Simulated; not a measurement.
Li3Bi (Fm-3m), a vibration from a frozen displacement

Method: DFT LDA, scalar-relativistic, plane waves, PAW. Settings: plane waves to 420 eV, k-mesh 10×10×10 (Γ-centred), Gaussian smearing 0.05 eV. Spin–orbit coupling is left out, which matters for the heavy elements here. No spin polarisation. Energies are free energies at this smearing, counted from the undisturbed cell; pressure is positive in compression.

Zero of the scan (as given, not relaxed at this level; it stands at -2.0 GPa, and it needn't be the usual structure):

```yaml
crystal:
  lattice:
    - [0.00000, 3.34550, 3.34550]
    - [3.34550, 0.00000, 3.34550]
    - [3.34550, 3.34550, 0.00000]
  atoms:
    - { symbol: Li, position: [0.75000, 0.75000, 0.75000] }
    - { symbol: Li, position: [0.50000, 0.50000, 0.50000] }
    - { symbol: Li, position: [0.25000, 0.25000, 0.25000] }
    - { symbol: Bi, position: [0.00000, 0.00000, 0.00000] }
```

Every Bi atom is moved by x along the Cartesian unit vector (0.000, 0.000, 1.000); the cell and all other atoms stay fixed. The cell's volume is 74.89 Å³; the moved atoms weigh 208.980 u together and the others 20.820 u. Some rows repeat others by symmetry and weren't run.

| x (Å) | ΔE (meV/cell) | total force on the moved atoms along the move (eV/Å) | pressure (GPa) |
| --- | --- | --- | --- |
| -0.2000 | 52.12 | 0.5230 | -1.6358 |
| -0.1750 | 39.87 | 0.4569 | -1.7194 |
| -0.1500 | 29.28 | 0.3911 | -1.7918 |
| -0.1250 | 20.32 | 0.3255 | -1.8531 |
| -0.1000 | 13.00 | 0.2602 | -1.9033 |
| -0.0750 | 7.31 | 0.1950 | -1.9424 |
| -0.0500 | 3.25 | 0.1299 | -1.9703 |
| 0.0000 | 0.00 | 0.0000 | -1.9926 |
| 0.0500 | 3.25 | -0.1299 | -1.9703 |
| 0.0750 | 7.31 | -0.1950 | -1.9424 |
| 0.1000 | 13.00 | -0.2602 | -1.9033 |
| 0.1250 | 20.32 | -0.3255 | -1.8531 |
| 0.1500 | 29.28 | -0.3911 | -1.7918 |
| 0.1750 | 39.87 | -0.4569 | -1.7194 |
| 0.2000 | 52.12 | -0.5230 | -1.6358 |

Q: What frequency belongs to this motion?

A: The force constant is k = −dF/dx = 2.598 eV/Å², from the parabola through x = -0.0500, 0 and 0.0500. In every cell the moved atoms swing against the rest, so the mass is μ = m₁m₂/(m₁ + m₂) = 18.934 u, and ν̃ = 521.5 cm⁻¹ × √(|k|/μ) = 193 cm⁻¹, at this cell's pressure of -2.0 GPa. The pattern needn't be a normal mode: ν̃² is then a weighted mean of the squared nonzero frequencies at the zone centre of this cell, taken without macroscopic field, so it lies between the lowest and the highest of them.

Q: How far does the harmonic law reach?

A: At x = -0.200 Å, kx²/2 = 51.96 meV against the computed 52.12 meV (+0.3 %): the well is still close to harmonic there.

Q: The pressure changes with x². What does that say about the frequency under compression?

A: With E = k(V)x²/2, k ∝ V^(−2γ) and x scaling with the cell as V^(1/3), P − P0 = −∂E/∂V = (2γ − 2/3) ΔE/V. At x = 0.0750 Å, V(P − P0) = 74.89 × 0.05024 / 160.2 eV = 23.48 meV and ΔE = 7.31 meV, so γ = 1/3 + V(P − P0)/(2ΔE) = 1.94. This is the Grüneisen parameter of the motion under uniform scaling of the cell: shrinking the cell evenly by 1 % in volume raises the frequency by about 1.94 %.

Cost: 8 of the runs behind this (LDA single point; inputs of 4 atoms) took 5.1 to 15 s of wall time each (median 15 s), on one thread (processor not recorded). Launch command: `dft run input.yaml --threads 1 --pin off --max-ram 1228MiB --backend cpu --events-out ev --progress --plain --runs-dir out`. The program was a development build.
